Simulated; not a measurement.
5 insulators computed with a PAW code: gaps on the r2SCAN cells, dielectric constants (means over directions) by perturbation theory with PBEsol on its own cells. Computed values for non-magnetic cells; some structures come from databases, others from prototypes and may be hypothetical.

```
                       solid  gap, HSE06 (eV)   ε∞    ε⁰  principal values of ε⁰
            Li2O2 (P6_3/mmc)             4.44  3.2   9.4                  8/8/13
Al3GaO6 (corundum sites, R3)             6.84  3.5  11.5                10/10/14
           HfSiO4 (I4_1/amd)             7.24  4.0  12.0                12/12/12
               MgZnO2 (R-3m)             4.47  4.1  16.9                15/18/18
               HfO2 (Pca2_1)             6.08  5.1  22.3                20/22/25
```

Question: How much of each static constant comes from the ions?

Answer: ε⁰ − ε∞, and its share of ε⁰: Li₂O₂ (P6_3/mmc) 6.2 (66 %); Al₃GaO₆ (corundum sites, R3) 8.0 (70 %); HfSiO₄ (I4_1/amd) 8.0 (67 %); MgZnO₂ (R-3m) 12.8 (76 %); HfO₂ (Pca2_1) 17.2 (77 %).

Question: Which offers the best trade of gap against dielectric constant, by the product E_g × ε⁰?

Answer: HfO₂ (Pca2_1) 136; HfSiO₄ (I4_1/amd) 87; Al₃GaO₆ (corundum sites, R3) 79; MgZnO₂ (R-3m) 76; Li₂O₂ (P6_3/mmc) 42 (eV). HfO₂ (Pca2_1) leads; band offsets, defects and phase stability (only zone-centre modes were computed), which decide a real choice, aren't in these numbers.

Question: How thick may a film of HfSiO₄ (I4_1/amd) be for an equivalent oxide thickness of 1.0 nm (3.9 for amorphous SiO₂)?

Answer: t = EOT × ε⁰/3.9 = 1.0 × 12.0/3.9 = 3.1 nm.

No spin-orbit coupling is included; it can move band edges with weight on the heavy atoms by tenths of an eV.

The meshes of the hybrids are coarse, so their gaps aren't converged to the digits shown.

For a response run the program warns that the ground state's bands aren't all converged, so ε∞ carries an extra error.

Run times: 29 timed runs behind this took 1.2 s to 9 min of wall time each (median 45 s), on 2 to 4 threads of various AMD EPYC, Arm Neoverse and Intel Xeon processors, plus one NVIDIA H100 GPU for 2 of the runs. Among them: PBE band structure (5 runs, 4 to 12 atoms), 1.2 to 24 s each on 2 to 4 threads; PBEsol phonon run (5 runs), 38 s to 9 min each on 2 to 4 threads, plus one NVIDIA H100 GPU for one of the runs. This isn't a like-for-like benchmark. The hosts were shared, so the times are rough. The program was a development build.
